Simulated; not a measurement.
# Pb: the order of phases, scalar-relativistic

Which of fcc, bcc, hcp, sc, diamond is lowest for Pb, scalar-relativistic? Methods of the runs shown: LAPW. Companion runs by PAW are cited.

Computed with an electronic-structure code (DFT, LDA, all-electron LAPW, scalar-relativistic, unless a step's input says otherwise).

### 1 Starting point

It takes space group Fm-3m (No. 225, cubic). The conventional cell has a = 4.880 Å, b = 4.880 Å, c = 4.880 Å, α = 90.00°, β = 90.00°, γ = 90.00°. Pb (site symmetry m-3m) has 12 Pb at 3.45 Å as nearest neighbours.

Coordinates:

```cif
data_structure
_symmetry_space_group_name_H-M 'Fm-3m'
_symmetry_Int_Tables_number 225
_cell_length_a 4.8796
_cell_length_b 4.8796
_cell_length_c 4.8796
_cell_angle_alpha 90.000
_cell_angle_beta 90.000
_cell_angle_gamma 90.000
_cell_volume 116.18
loop_
_atom_site_label
_atom_site_type_symbol
_atom_site_symmetry_multiplicity
_atom_site_Wyckoff_symbol
_atom_site_fract_x
_atom_site_fract_y
_atom_site_fract_z
_atom_site_occupancy
Pb1 Pb 4 a 0.00000 0.00000 0.00000 1
```

The file gives the conventional cell by its symmetry; the runs use the cell typed in the input.

### 2 Fcc relaxed, LAPW

Input file input.yaml:

```yaml
crystal:
  lattice:
    - [0.0, 2.4397854151, 2.4397854151]
    - [2.4397854151, 0.0, 2.4397854151]
    - [2.4397854151, 2.4397854151, 0.0]
  atoms:
    - { symbol: Pb, position: [0.0, 0.0, 0.0] }
kpoints:
  mp_grid: { grid: [15, 15, 15] }
scf:
  occupations: { method: fermi_dirac, width: 0.05 }
hamiltonian:
  xc: lda
  pseudopotentials: { kind: all_electron, lapw: { basis_error: 0.0005 } }
output:
  forces: true
  stress: true
  eigenvalues: true
  populations: true
relax:
  f_tol: 0.005
  max_steps: 25
  cell: {}
```

On the command line:

```bash
dft run input.yaml --threads 1 --pin off --max-ram 3072MiB --backend cpu --events-out ev --progress --plain --runs-dir out
```

The runs that follow: Bcc relaxed, LAPW; Hcp relaxed, LAPW; Sc relaxed, LAPW; Diamond relaxed, LAPW.

Q: Predict the outcome of this session. Wanted: lowest (for each run or level that gives them).

**Answer**, as computed:

| quantity | value |
| --- | --- |
| lowest (LAPW) | fcc, 11.2 meV/atom under hcp |
| lowest (PAW) | fcc, 11.3 meV/atom under hcp |

In words: By LAPW the order is fcc < hcp < bcc < sc < diamond. By PAW the order is fcc < hcp < bcc < sc < diamond. The methods agree on the lowest phase. Only these structures were tried, with electrons smeared by 0.05 eV and without vibrations, so the true ground state may be another. The k meshes differ between phases and weren't tested, which can move differences by some meV. Spin-orbit coupling is left out, though the cell holds Pb; in elements this heavy it can shift bands and gaps by tenths of an eV.

**Sources of the measured values.**

Face-centred cubic lead: measured values for comparison with calculation

The experimental lattice constant is quoted as 4.95 Å [5] and the nearest-neighbour distance as 3.5 Å [7]; the two agree geometrically. The former matches the usual room-temperature constant, which thermal expansion and zero-point motion put roughly 0.04 Å above that of a static lattice.

X-ray photoemission places Pb 4f₇/₂ at 136.86 eV below the Fermi level in a sputter-cleaned foil [1], and at 136.9 eV in a film of nominally 8 nm on the carbon buffer layer of SiC, at room temperature [2]. The film's 4f spin-orbit splitting is 4.86 eV [2], a direct check on the treatment of the core. In a partly oxidised Sn-Pb deposit on silicon, the metallic components lie at 136.9 and 141.9 eV, with C 1s set to 284.5 eV [3]. Their separation of 5.0 eV is a less suitable reference for pure lead, since the deposit is mixed and its spectrum also holds oxide components.

Tunnelling at 2.1 K between a silver-capped lead tip and film shows strong-coupling features at 4.5 and 8.5 meV, measured from the gap edge at 2Δ and matched to transverse and longitudinal phonons [4]. They are best set beside peaks in the phonon density of states, not single modes.

The superconducting transition lies at about 7.24 K in the resistance of a 200 nm film [9], and is quoted as 7.2 K for elemental lead at ambient pressure [5]. The specific-heat jump of 44.6 ± 0.5 mJ/mol/K comes from AC calorimetry in a pressure cell, which the source calls semi-quantitative because of the pressure medium and addenda [5]. The stated error is therefore no measure of absolute accuracy, and the value lies below the 52.9 to 57.5 mJ/mol/K that the source cites from the literature, which are the better reference.

The resistivity of a 50 nm film rises by 27.8 μΩ cm between 7 and 300 K, against a published bulk value of 21 μΩ cm [6]; it is a doubtful test of bulk transport.

Photoemission below 70 K from films on Bi-terminated Si(111) gives in-plane quantum-well masses of 2.75, 3.17 and 2.09 mₑ at 10, 12 and 19 monolayers; the 12-layer state lies 690 meV below the Fermi level [8]. These call for slab calculations that include the interface.

Sources

[1] "Unusual Valence State in the Antiperovskites Sr$_3$SnO and Sr$_3$PbO Revealed by X-ray Photoelectron Spectroscopy" (2019, arXiv:1909.12270)
[2] "Momentum microscopy of Pb-intercalated graphene on SiC: charge neutrality and electronic structure of interfacial Pb" (2022, arXiv:2204.07650)
[3] "Sn/Pb ratio variation in spherical structures deposited on silicon surface using plasma focus" (2023, doi:10.1016/j.heliyon.2023.e17098)
[4] "Josephson scanning tunneling microscopy: A local and direct probe of the superconducting order parameter" (2009, arXiv:0909.3112)
[5] "Use of Cernox thermometers in AC specific heat measurements under pressure" (2019, arXiv:1901.05089)
[6] "Vortex configurations in a Pb/Cu microdot with a 2x2 antidot cluster" (1998, arXiv:cond-mat/9806072)
[7] "On the floating of the topological surface state on top of a thick lead layer: The case of the Pb/Bi2Se3 interface" (2023, arXiv:2308.13316)
[8] "Controlling the effective mass of quantum well states in Pb/Si(111) by interface engineering" (2010, arXiv:1010.5371)
[9] "Experimental verification of contact-size estimates in point-contact spectroscopy on superconductor/ferromagnet heterocontacts" (2012, arXiv:1209.2821)

Run times: 10 timed runs behind this needed 3.8 to 64 s of wall time each (median 18 s), on one thread of Arm Neoverse V2. The hosts were shared with other jobs. The program was a development build.
